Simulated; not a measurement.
Structure: BaMg2Sb2 (started from an entry of an open crystallographic database), at its r2SCAN minimum. Space group P-3m1 (No. 164), trigonal; a = 4.790 Å, c = 8.191 Å in the conventional setting, 32.56 Å³ an atom. Around Ba lie 6 Sb at 3.54 Å; around Mg lie 4 Sb at 2.90 Å; around Sb lie 4 Mg at 2.90 Å and 3 Ba at 3.54 Å.

```yaml
crystal:
  lattice:
    - [4.79042, 0.00000, 0.00000]
    - [-2.39521, 4.14863, 0.00000]
    - [0.00000, 0.00000, 8.19131]
  atoms:
    - { symbol: Ba, position: [0.00000, 0.00000, 0.00000] }
    - { symbol: Mg, position: [0.33333, 0.66667, 0.62311] }
    - { symbol: Mg, position: [0.66667, 0.33333, 0.37689] }
    - { symbol: Sb, position: [0.33333, 0.66667, 0.26924] }
    - { symbol: Sb, position: [0.66667, 0.33333, 0.73076] }
```

The questions ask for values computed with a PAW code on this geometry. No magnetic order and no zero-point or thermal motion.

Q: What gap does r2SCAN give, and where are the band edges?

A: With r2SCAN the valence top lies at Γ and the conduction bottom at M, 1.20 eV higher; the smallest vertical gap, at L, is 1.97 eV.

Q: What does LDA give for the gap (6×6×4 mesh)?

A: With LDA the valence top lies at Γ and the conduction bottom at M, 0.82 eV higher; the smallest vertical gap, at Γ, is 1.35 eV. The gap differs by -0.38 eV from r2SCAN's.

Q: How does the gap change from r2SCAN to PBE (6×6×4)?

A: PBE gives an indirect gap of 0.88 eV, from Γ to M; the least direct gap is 1.50 eV at Γ. The gap differs by -0.32 eV from r2SCAN's.

Q: What does PBE+SOC give for the gap (6×6×4 mesh)?

A: With PBE+SOC the valence top lies at Γ and the conduction bottom at M, 0.67 eV higher; the smallest vertical gap, at Γ, is 1.29 eV. Spin-orbit coupling itself accounts for -0.21 eV. The gap differs by -0.53 eV from r2SCAN's.

Q: What are ε∞ and the Born charges with PBE?

A: ε∞: 10.34 along x and y, 10.42 along z. Born charges, averaged over directions: Ba +2.74, Mg +1.77, Sb -3.14 e.

Only the levels marked +SOC include spin-orbit coupling.

Run times: 7 timed runs behind this (inputs of 5 atoms) needed 3.5 s to 2.6 min of wall time each (median 6.9 s), on 2 threads of AMD EPYC 7R13 (Zen 3), plus one NVIDIA H100 GPU for one of the runs. Of these: LDA single point, 3.5 s on 2 threads; PBE band structure, 6.4 s on 2 threads; r2SCAN single point, 6.9 s on 2 threads; PBE relaxation, 12 s on 2 threads; r2SCAN relaxation, 18 s on 2 threads. This isn't a like-for-like benchmark. The hosts were shared, so the times are rough. The program was a development build.
